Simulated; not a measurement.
Wanted: the native input for a run.

```
Task                : relaxation of cell and atoms
Functional          : r2SCAN
Potentials or basis : all-electron LAPW, scalar-relativistic
Basis error allowed : 0.001 eV/atom
k mesh              : 9 × 9 × 9
Occupations         : fermi-dirac, width 0.05 eV
Spin                : no spin polarisation
Hubbard terms       : Ti d U = 6 eV
```

Crystal: TiZn.

```
CELL_PARAMETERS angstrom
3.12375 0.00000 0.00000
0.00000 3.12375 0.00000
0.00000 0.00000 3.12375
ATOMIC_POSITIONS crystal
Zn 0.00000 0.00000 0.00000
Ti 0.50000 0.50000 0.50000
```

The cell comes from a database or a generator and needn't be the stable form of this composition.

These files were run (other wordings do the same):

input.yaml

```yaml
crystal:
  lattice:
    - [3.12374757, 0.0, 0.0]
    - [0.0, 3.12374757, 0.0]
    - [0.0, 0.0, 3.12374757]
  atoms:
    - { symbol: Zn, position: [0.0, 0.0, 0.0] }
    - { symbol: Ti, position: [0.5, 0.5, 0.5] }
kpoints:
  mp_grid: { grid: [9, 9, 9] }
scf:
  occupations: { method: fermi_dirac, width: 0.05 }
hamiltonian:
  xc: r2scan
  pseudopotentials: { kind: all_electron, lapw: { basis_error: 0.001 } }
  hubbard:
    sites: [{ species: Ti, l: d, u_eff: 6 }]
    double_counting: fll
    projectors: ortho-atomic
output:
  forces: true
  stress: true
  hubbard: {}
relax:
  f_tol: 0.005
  max_steps: 60
  cell: {}
```

Potentials or basis: all-electron LAPW, scalar-relativistic.

Launch:

```sh
$ dft run input.yaml --threads 1 --pin off --max-ram 3072MiB --backend cpu --events-out ev --progress --plain --runs-dir out
```

It gave:

The relaxed volume is 17.55 Å³/atom. The relaxed cell is a = 3.274 Å, b = 3.274 Å, c = 3.274 Å, α = 90.00°, β = 90.00°, γ = 90.00° and the space group after relaxing (to 0.05 Å) is Pm-3m (No. 221). The energy gained by relaxing is 86.2 meV/atom, the ionic steps are 4 and the pressure after relaxing is 0.0 GPa. The band gap on the k mesh is none (metal or under the smearing width).

Caveat: the volume moved by over 15 %; U is the effective U less J, on atomic orbitals that reach past the spheres; U without spin polarisation on a metal has little footing; the U is typed as a test and isn't derived for this compound.

Wall time 37 s on 1 thread of Arm Neoverse V2, with other jobs on the host, peak memory 0.39 GiB.
